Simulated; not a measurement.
The system is BeSe.

```xyz
2
Lattice="0.0000 2.5350 2.5350 2.5350 0.0000 2.5350 2.5350 2.5350 0.0000" Properties=species:S:1:pos:R:3 pbc="T T T"
Se    3.8025    3.8025    3.8025
Be    0.0000    0.0000    0.0000
```

Base run:

```yaml
Program: an electronic-structure code
Functional: PBEsol
Potentials_or_basis: all-electron LAPW, scalar-relativistic
Cutoff: 258 eV (chosen from the basis error)
Basis_error_allowed: 0.001 eV/atom
k_mesh: 9 × 9 × 9
Occupations: fermi-dirac, width 0.05 eV
Spin: no spin polarisation
```

Its results: band gap on the k mesh 2.47 eV, indirect (least direct gap 4.54 eV); pressure 2.9 GPa.

Problem. After a change of settings the same cell gave: band gap on the k mesh 3.09 eV, indirect (least direct gap 5.47 eV); pressure 4.8 GPa. Which change was it?
A. functional from PBEsol to PBE
B. functional from PBEsol to LDA
C. functional from PBEsol to r2SCAN

Solution. C.

r2SCAN gives the wider gap, since meta-GGAs in the generalised Kohn-Sham scheme recover part of the derivative discontinuity.

Caveats: the mesh misses the band edges, which the band path finds closer together.

Wall-clock times with 2 atoms in the input: LDA band structure, 8.4 s; PBEsol band structure, 8.9 s; PBE band structure, 9.3 s; r2SCAN band structure, 11 s. They ran on one thread of Arm Neoverse V2. The times give a sense of scale, and aren't a controlled comparison. The hosts were shared, so the times are rough. The program was a development build.
